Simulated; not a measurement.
Input and command of a plane-wave DFT calculation:

```yaml
crystal:
  lattice:
    - [4.9876927275, 0.0, 0.0]
    - [0.0, 4.9876927275, 0.0]
    - [0.0, 0.0, 4.9876927275]
  atoms:
    - { symbol: Al, position: [0.5, 0.5, 0.0] }
    - { symbol: Al, position: [0.5, 0.0, 0.5] }
    - { symbol: Al, position: [0.0, 0.5, 0.5] }
    - { symbol: In, position: [0.0, 0.0, 0.0] }
    - { symbol: P, position: [0.7444581602, 0.7444581602, 0.2555418398] }
    - { symbol: P, position: [0.7444581602, 0.2555418398, 0.7444581602] }
    - { symbol: P, position: [0.2555418398, 0.7444581602, 0.7444581602] }
    - { symbol: P, position: [0.2555418398, 0.2555418398, 0.2555418398] }
basis:
  ecutwfc: 500
kpoints:
  mp_grid: { grid: [4, 4, 4] }
hamiltonian:
  xc: r2scan
scf:
  occupations: { method: gaussian, width: 0.1 }
output:
  forces: true
  stress: true
  eigenvalues: true
relax:
  adjacent_minimum: "off"
  f_tol: 0.05
  max_steps: 60
  cell: { stress_tol: 0.5 }
```

```bash
dft run input.yaml --threads 2 --pin off --max-ram 5120MiB --backend cpu --events-out ev --progress --plain --runs-dir out
```

Processor: Arm Neoverse V1, 2 threads, on a host shared with other jobs.

**Question.** How long does it run, and how much memory does it take?

**Answer.** About 35 s on 2 threads of Arm Neoverse V1 (shared host), peak memory 0.75 GiB. It solves 29 bands at 10 k points (the mesh reduced by symmetry) with about 4385 plane waves (on the last cell), in 35 SCF iterations over 6 ionic steps.
